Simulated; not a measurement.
## TiS2: the effect of functional

TiS2:

```
Ti S
1.0
     3.38910    0.00000    0.00000
    -1.69455    2.93505    0.00000
     0.00000    0.00000    5.65678
Ti S
1 2
Direct
  0.00000 0.00000 0.00000
  0.66667 0.33333 0.75000
  0.33333 0.66667 0.25000
```

The cell isn't the ideal one: volume scaled by 0.98.

Alike in all runs:

- Program: an electronic-structure code
- Task: single point
- Potentials or basis: all-electron LAPW, scalar-relativistic
- Cutoff: 234 eV (chosen from the basis error)
- Basis error allowed: 0.002 eV/atom
- k mesh: 9 × 9 × 5
- Occupations: fermi-dirac, width 0.05 eV
- Spin: no spin polarisation

```csv
functional,gap on the mesh (eV),pressure (GPa),largest force (eV/Å)
LDA,none,-4.5,0.21
PBEsol,none,-1.7,0.05
r2SCAN,?,?,?
```

Question: What does the run with functional r2SCAN give?

Answer: gap on the mesh 0.08 eV; pressure 2.0 GPa; largest force 0.09 eV/Å.

Caveats: an odd mesh through Γ misses points on the zone boundary, where band edges often lie (some runs).

A gap of «none» marks a metal or a gap under the smearing width.

Wall times with 3 atoms in the input: LDA single point, 11 s; PBEsol single point, 11 s; r2SCAN single point, 16 s. They ran on 2 threads of AMD EPYC 7R43 (Zen 3). Each time covers all that its run computed. The hosts were shared, so the times are rough. The program was a development build.
